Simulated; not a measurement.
Input and command of a calculation (plane waves; scalar-relativistic PAW potentials unless the input names others):

```yaml
crystal:
  lattice:
    - [3.8928997082, 0.0, 0.0]
    - [0.0, 3.8928997082, 0.0]
    - [0.0, 0.0, 3.8928997082]
  atoms:
    - { symbol: Ti, position: [0.0, 0.0, 0.0] }
    - { symbol: Pd, position: [0.0, 0.5, 0.5] }
    - { symbol: Pd, position: [0.5, 0.0, 0.5] }
    - { symbol: Pd, position: [0.5, 0.5, 0.0] }
basis:
  ecutwfc: 500
kpoints:
  mp_grid: { grid: [12, 12, 12] }
hamiltonian:
  xc: r2scan
scf:
  occupations: { method: gaussian, width: 5.0 }
  max_iter: 100
output:
  forces: true
  eigenvalues: true
  stress: true
```

```bash
dft run input.yaml --threads 1 --pin off --max-ram 2560MiB --backend cpu --events-out ev --progress --plain --runs-dir out
```

Abridged log:
```
band count auto-derived: 64 (N_el = 66.0; filled up to band 33; 40 by the electrons, moments and atoms)
Pseudopotentials: kind: paw
Pseudopotential: Ti, paw, valence charge 12, recommended cutoff 500 eV (meta_gga)
Pseudopotential: Pd, paw, valence charge 18, recommended cutoff 500 eV (meta_gga)
Functional definition: r2SCAN
Crystal: 4 atoms, lattice volume = 58.996 Å³
Basis set: ecut = 500 eV, 1503 PW (Γ), exchange–correlation on 120×120×120 points (64 copies of the dense FFT grid, shifted against one another)
Bands: 64, of which v1, the nominal top of the filled ones, is band 33 counted from 1 (32 counted from 0)
Symmetry: 48 space group operations
Space group: Pm-3m (ITA 221), of the structure as read, at distance tolerance 3.9e-5 Å
k-points: 84 of 1728
Initial density: superposition of atomic densities (neutral atoms: chi_scale 0, normalization atom), corrected by the library's trained network
Initial wavefunctions: pseudopotential atomic-orbital guess
Functional: x = r2scan, c = r2scan; τ floored in thin density (d = 2e-4 eV/Å³)
SCF iter   1: F=—  HF=-23485.517635 eV  |F-HF|=—  |Δ(HF+E_count)|=         —  Δρ=1.70e-1  dr2=3.15e1  dr2_τ=9.10e-1  ethr=1.77e-3  ⟨swp⟩=9.5  Hψ=25341  notcnv=0
SCF iter   2: F=—  HF=-23482.655009 eV  |F-HF|=—  |Δ(HF+E_count)|=    2.86e0  Δρ=8.54e-2  dr2=4.45e0  dr2_τ=1.21e0  ethr=1.77e-3  ⟨swp⟩=2.0  Hψ=11146  notcnv=0  defer=7
SCF iter   3: F=—  HF=-23482.263837 eV  |F-HF|=—  |Δ(HF+E_count)|=   3.91e-1  Δρ=2.07e-2  dr2=1.36e-1  dr2_τ=1.87e-2  ethr=1.77e-3  ⟨swp⟩=2.0  Hψ=8573  notcnv=0
SCF iter   4: F=—  HF=-23482.284970 eV  |F-HF|=—  |Δ(HF+E_count)|=   2.11e-2  Δρ=1.27e-2  dr2=1.88e-1  dr2_τ=4.60e-3  ethr=2.07e-4  ⟨swp⟩=2.0  Hψ=8710  notcnv=0
SCF iter   5: F=—  HF=-23482.262729 eV  |F-HF|=—  |Δ(HF+E_count)|=   2.22e-2  Δρ=4.64e-3  dr2=2.85e-2  dr2_τ=3.30e-4  ethr=2.07e-4  ⟨swp⟩=1.0  Hψ=5262  notcnv=0
SCF iter   6: F=—  HF=-23482.259880 eV  |F-HF|=—  |Δ(HF+E_count)|=   2.85e-3  Δρ=1.45e-3  dr2=1.66e-3  dr2_τ=7.05e-5  ethr=4.32e-5  ⟨swp⟩=1.0  Hψ=5268  notcnv=0
SCF iter   7: F=—  HF=-23482.259715 eV  |F-HF|=—  |Δ(HF+E_count)|=   1.65e-4  Δρ=2.82e-4  dr2=5.94e-5  dr2_τ=1.01e-6  ethr=2.52e-6  ⟨swp⟩=1.0  Hψ=5288  notcnv=0
SCF iter   8: F=—  HF=-23482.259720 eV  |F-HF|=—  |Δ(HF+E_count)|=   5.14e-6  Δρ=1.02e-4  dr2=9.80e-6  dr2_τ=1.85e-7  ethr=9.00e-8  ⟨swp⟩=2.9  Hψ=8506  notcnv=0
SCF iter   9: F=—  HF=-23482.259720 eV  |F-HF|=—  |Δ(HF+E_count)|=   1.37e-7  Δρ=2.25e-5  dr2=4.28e-7  dr2_τ=1.67e-8  ethr=1.49e-8  ⟨swp⟩=2.2  Hψ=6649  notcnv=0
SCF iter  10: F=-23482.259720 eV  HF=-23482.259720 eV  |F-HF|=1.80e-9  |Δ(HF+E_count)|=   7.09e-9  Δρ=3.34e-6  dr2=8.06e-9  dr2_τ=1.28e-10  ethr=1.52e-10  ⟨swp⟩=9.5  Hψ=19819  notcnv=0
SCF 1 converged in 10 iterations: F = -23482.259720 eV  dr2 = 8.06e-9
SCF converged after 10 iterations
Free energy (F): -23482.259720 eV
Harris-Foulkes:  -23482.259720 eV  (|F-HF|=1.80e-9)
Internal energy: -23448.016259 eV  (E = F + TS)
E sigma→0 (E₀):  -23465.137990 eV
Entropy (-TS):   -34.243461 eV (-8560.865 meV/atom)
Fermi energy:    20.381265 eV
--- Forces (eV/Å), atoms counted from 1 ---
  atom   1  Ti     0.00000000     0.00000000     0.00000000
  atom   2  Pd     0.00000000     0.00000000     0.00000000
  atom   3  Pd     0.00000000     0.00000000     0.00000000
  atom   4  Pd     0.00000000     0.00000000     0.00000000
--- Stress (GPa, compression-positive) ---
       45.463541       0.000000       0.000000
        0.000000      45.463541       0.000000
        0.000000       0.000000      45.463541
  P = ⅓ Tr σ = 45.4635 GPa (454.635 kbar)
```

What is wrong with this input?

The fault is a smearing of electronvolts (scf.occupations: {"method": "gaussian", "width": 0.1} → {"method": "gaussian", "width": 5.0}, the first being the value of the sound run). Setting it back cures it. The run converged all the same, with an energy at zero smearing 225 meV/atom below the reference's, pressure 45.46 GPa, largest force 0.000 eV/Å, no gap on the mesh, so convergence alone doesn't show that an input is right. A reference run from the same start on usual settings converged with pressure 0.00 GPa, largest force 0.000 eV/Å, no gap on the mesh.

Time: 36 s on 1 thread of Intel(R) Xeon(R) Platinum 8259CL CPU @ 2.50GHz (Skylake/Cascade Lake), on a shared host, peak memory 0.76 GiB.